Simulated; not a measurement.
## Calculated ¹⁷O NMR of the central transition for Ba2SiO4

Cell: a computed structure from the Materials Project (it need not be an observed phase), taken as it stands.

```
Ba Si O
1.0
     7.55941    0.00000    0.00000
     0.00000    5.82782    0.00000
     0.00000    0.00000   10.28391
Ba Si O
8 4 16
Direct
  0.49188 0.25000 0.80635
  0.50812 0.75000 0.19365
  0.99188 0.25000 0.69365
  0.00812 0.75000 0.30635
  0.66022 0.25000 0.41488
  0.33978 0.75000 0.58512
  0.16022 0.25000 0.08512
  0.83978 0.75000 0.91488
  0.72835 0.25000 0.08006
  0.27165 0.75000 0.91994
  0.22835 0.25000 0.41994
  0.77165 0.75000 0.58006
  0.19350 0.98015 0.84907
  0.80650 0.48015 0.15093
  0.69350 0.51985 0.65093
  0.30650 0.01985 0.34907
  0.80650 0.01985 0.15093
  0.19350 0.51985 0.84907
  0.30650 0.48015 0.34907
  0.69350 0.98015 0.65093
  0.80727 0.25000 0.93035
  0.19273 0.75000 0.06965
  0.30727 0.25000 0.56965
  0.69273 0.75000 0.43035
  0.98735 0.75000 0.58385
  0.01265 0.25000 0.41615
  0.48735 0.75000 0.91615
  0.51265 0.25000 0.08385
```

Sites (sets of like atoms) are named by element and the number of their first atom in this list.

Computed with an electronic-structure code: DFT, r2SCAN, plane waves and PAW, scalar-relativistic, 500 eV cutoff, Γ-centred 3×4×2 k-points, Fermi–Dirac smearing 0.02 eV.

¹⁷O has I = 5/2 and Q = -25.58 mb (Pyykkö 2018); at 16.4 T its Larmor frequency is ν₀ = 94.7 MHz. Only the quadrupole interaction is simulated: positions count from each site's isotropic chemical shift, and J coupling is left out, as are shift anisotropy and dipolar coupling, which fast spinning averages.

Problem. What does the ¹⁷O spectrum (fast magic-angle spinning) show for each site?

Solution. 

```csv
site,first shell,C_Q (MHz),η,P_Q (MHz),δ_QIS (ppm),breadth (kHz)
O13,1 Si at 1.64 Å; also 5 Ba at 2.71–3.22 Å,-1.75,0.31,1.77,-2.11,0.458
O21,1 Si at 1.65 Å; also 5 Ba at 2.70–3.11 Å,-2.06,0.23,2.08,-2.89,0.621
O25,1 Si at 1.63 Å; also 4 Ba at 2.66–3.13 Å,-2.10,0.13,2.11,-2.97,0.625
```

δ_QIS = −(ν_Q²/30ν₀²)[I(I+1) − 3/4](1 + η²/3) × 10⁶ ppm with ν_Q = 3|C_Q|/[2I(2I−1)]; it falls as 1/B₀² in ppm, and the breadth as 1/B₀ in kHz.

At O13, O21 and O25 V_zz points along its bond to Si (within 9°) in each case.

Run time: the run behind this (28 atoms in its input) took 3.1 min (wall time) on one thread of Arm Neoverse V1. Launch command: `dft run input.yaml --threads 1 --pin off --max-ram 2560MiB --backend cpu --events-out ev --progress --plain --runs-dir out`. The host was shared, so the time is rough. The program was a development build.
